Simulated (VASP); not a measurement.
Mg2Sb, 6 atoms in the cell. Symmetry: R32, No. 155, trigonal system. Conventional cell: a = 5.622 Å, b = 5.622 Å, c = 15.959 Å, α = 90.00°, β = 90.00°, γ = 120.00°. Around Sb (site symmetry 3) lie 9 Mg at 3.08 to 3.45 Å and 3 Sb at 3.28 Å. Around Mg (site symmetry 2) lie 4 Sb at 3.08 to 3.45 Å and 8 Mg at 3.21 to 3.31 Å. Mg (site symmetry 32) is surrounded by 6 Mg at 3.24 Å and 6 Sb at 3.26 Å. The cell comes from a database or a generator and needn't be the stable form of this composition.

| Quantity | Value |
| --- | --- |
| Program | VASP 6.6.1 |
| Task | single point |
| Functional | PBE |
| Potentials or basis | VASP PAW PBE potentials, release 64 (Sb, Mg) |
| Cutoff | 520 eV |
| k mesh | 6 × 6 × 6 |
| Occupations | fermi-dirac, width 0.05 eV |
| Spin | no spin polarisation |
| Further INCAR settings | ALGO = Normal; EDIFF = 1e-07; NBANDS = 18 |

Potentials or basis: VASP PAW PBE potentials, release 64 (Sb, Mg).

The run is started by

```bash
$ cat potpaw_PBE.64/Sb/POTCAR potpaw_PBE.64/Mg/POTCAR > POTCAR
$ mpirun -np 1 vasp_std > vasp.out
```

Hardware: 1 thread of Intel(R) Xeon(R) Platinum 8175M CPU @ 2.50GHz (Skylake/Cascade Lake) (shared host).

Task: How long does it take, and how much memory?

Result: Wall time 2.2 min on 1 thread of Intel(R) Xeon(R) Platinum 8175M CPU @ 2.50GHz (Skylake/Cascade Lake), on a shared host, peak memory 0.35 GiB. Counts: scf iterations 12, k points 32.
